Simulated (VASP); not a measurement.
**HfPbO3 in VASP: convergence with ENCUT**

HfPbO3:

```xyz
5
Lattice="4.1555 0.0000 0.0000 0.0000 4.1555 0.0000 0.0000 0.0000 4.1555" Properties=species:S:1:pos:R:3 pbc="T T T"
Pb    0.0027   -0.0152    0.0162
Hf    2.0809    2.0800    2.0677
O     2.0661    2.0671   -0.0050
O     2.0769   -0.0015    2.0808
O     0.0159    2.1077    2.0600
```

The cell comes from a database or a generator and needn't be the stable form of this composition.

The cell isn't the ideal one: atoms moved at random, drawn with an rms of 0.02 Å.

- Program: VASP 6.6.1
- Task: single point
- Functional: r2SCAN
- Potentials or basis: VASP PAW PBE potentials, release 64 (Pb_d, Hf_pv, O_h)
- Cutoff: 400 eV
- k mesh: 5 × 5 × 5
- Occupations: gaussian, width 0.02 eV
- Spin: no spin polarisation

These are the settings of the first run; the series varies ENCUT, with any setting tied to it.

Hardware: 1 thread of AMD EPYC 9R14 (Zen 4) (shared host).

The values tried are 400 eV, 500 eV, 600 eV, 700 eV, 800 eV, 900 eV, 1000 eV, 1200 eV, loosest first. From which on does the largest force stay within 0.005 eV/Å of the tightest run that finished?

From 700 eV on.

```
  ENCUT  energy less the tightest run, at zero smearing (meV/atom)  largest force (eV/Å)  gap on the mesh (eV)  SCF cycles  CPU time (s)  peak memory (GiB)
 400 eV                                                     503.17                 0.243                 3.130          23           310               0.19
 500 eV                                                     155.65                 0.288                 3.298          22           370               0.22
 600 eV                                                      40.21                 0.253                 3.365          23           680               0.29
 700 eV                                                       5.58                 0.265                 3.390          22           550               0.32
 800 eV                                                      -0.19                 0.262                 3.393          22           730               0.39
 900 eV                                                       0.00                 0.263                 3.394          22           880               0.43
1000 eV                                      timed out after 960 s                     -                     -           -             -                  -
1200 eV                                      timed out after 960 s                     -                     -           -             -                  -
```

Against the tightest run, the energy stays within 1 meV/atom from 800 eV on; the gap on the mesh stays within 0.01 eV from 700 eV on. The tightest run that finished is the yardstick and may itself not be fully converged.

Caveat, for the tightest run too: the PAW data sets were made with another functional, which shifts forces and pressure a little; spin-orbit coupling is left out, which as a rule narrows the gap of such compounds by several tenths of an eV; an odd mesh through Γ misses points on the zone boundary, where band edges often lie.
